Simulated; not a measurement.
An input (plane waves, PAW) for Gd2CuO4 that has something wrong with it:

```yaml
crystal:
  lattice:
    - [-1.9637120864, 1.9637120864, 5.9932046211]
    - [1.9637120864, -1.9637120864, 5.9932046211]
    - [1.9637120864, 1.9637120864, -5.9932046211]
  atoms:
    - { symbol: Gd, position: [0.3488410929, 0.3488410929, 0.0], spin: 7.0 }
    - { symbol: Gd, position: [0.6511589071, 0.6511589071, 0.0], spin: 7.0 }
    - { symbol: Cu, position: [0.0, 0.0, 0.0], spin: -1.0 }
    - { symbol: O, position: [0.75, 0.25, 0.5] }
    - { symbol: O, position: [0.25, 0.75, 0.5] }
    - { symbol: O, position: [0.5, 0.0, 0.5] }
    - { symbol: O, position: [0.0, 0.5, 0.5] }
basis:
  ecutwfc: 420
  ecutrho_ratio: 4
kpoints:
  mp_grid: { grid: [10, 10, 10] }
hamiltonian:
  xc: pbe
  hubbard:
    sites:
      - { species: Gd, l: f, u_eff: 6.0 }
      - { species: Cu, l: d, u_eff: 4.0 }
scf:
  occupations: { method: gaussian, width: 0.05 }
  convergence: { dr2_threshold: 0.0 }
  max_iter: 80
output:
  forces: true
  stress: true
magnetization:
  spin_polarized: true
```

Launched as:
```sh
dft run input.yaml --threads 4 --pin off --max-ram 8192MiB --backend cpu --events-out ev --progress --plain --runs-dir out
```

Problem. What is wrong with it?

Solution. A threshold that can't be met. Against the sound input: scf.convergence.dr2_threshold: 0.0 (the cap on iterations is only a precaution).

What the program printed:

```
Error: invalid value for `scf.convergence.dr2_threshold`: must be finite and > 0; got 0 eV
```

The input was refused before any iteration. Cost: 0.03 s on 4 threads of Intel(R) Xeon(R) Platinum 8488C (Sapphire Rapids), on a shared host, peak memory 0.044 GiB. The run before the change (PBE+U (U_eff = 6 eV on Gd 4f, 4 eV on Cu 3d), 420 eV, 10×10×10 mesh) gave:

```tsv
run	P (GPa)	gap on the mesh (eV)	cell moment (μB)	largest force component (eV/Å)
sound	0.0	metal	13.98	0.001
```

The two runs also differ in their start: the sound one had the moments 7.54, 7.54, -0.05, 0.00, 0.00, 0.00, 0.00 μB typed, and went on from the state of an earlier run.

The chain of runs began from a cell as deposited in COD, expanded in volume.

Of that run: The run wasn't fully tested for a lower electronic state.
